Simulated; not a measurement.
**Replacing Li by La in LiZn**

```xyz
4
Lattice="0.0000 3.1526 3.1526 3.1526 0.0000 3.1526 3.1526 3.1526 0.0000" Properties=species:S:1:pos:R:3 pbc="T T T"
Zn    3.1526    3.1526    3.1526
Zn    4.7289    4.7289    4.7289
Li    0.0000    0.0000    0.0000
Li    1.5763    1.5763    1.5763
```

Method: PBE, PAW datasets, plane waves to 420 eV, 9×9×9 Γ-centred mesh, fermi-dirac occupations of width 0.052 eV. Spin: none. Single points at fixed atoms.

Now every Li is replaced by La on the same fractional sites, and the cell goes from 15.67 to 26.82 Å³ an atom (a = 5.333 Å, b = 5.333 Å, c = 5.333 Å, α = 60.00°, β = 60.00°, γ = 60.00°; 8×8×8 Γ-centred mesh, fermi-dirac occupations of width 0.100 eV).

Q: How do gap, charges, pressure and binding respond?

A: The runs give:

| quantity | LiZn | LaZn |
| --- | --- | --- |
| pressure (GPa) | -2.5 | -3.0 |
| formation energy (eV/atom) | -0.214 | 0.077 |

Mean Bader charges in e: Li +0.83 becomes La +0.66; Zn -0.83 → -0.66. La is more electronegative than Li (Pauling 1.10 against 0.98); its site ends 0.17 e more negative, though valence and size count here beside electronegativity; the Zn atoms balance it. Neither shows a clear gap on its mesh. At these unrelaxed cells the formation energy of LiZn is the lower, by 0.29 eV an atom.

Origins: LiZn, a database entry at a slightly scaled volume; LaZn, a known structure type with other elements put in, at an estimated volume. An invented cell need not be a known compound.

Caveats: atoms and cells are not relaxed; pressure is positive in compression; a dash marks a value that doesn't apply or isn't given.

Run times: of two timed runs behind this (inputs of 4 atoms), the shorter needed 27 s of wall time and the longer 30 s, on one thread (processor not recorded). The program was a development build.
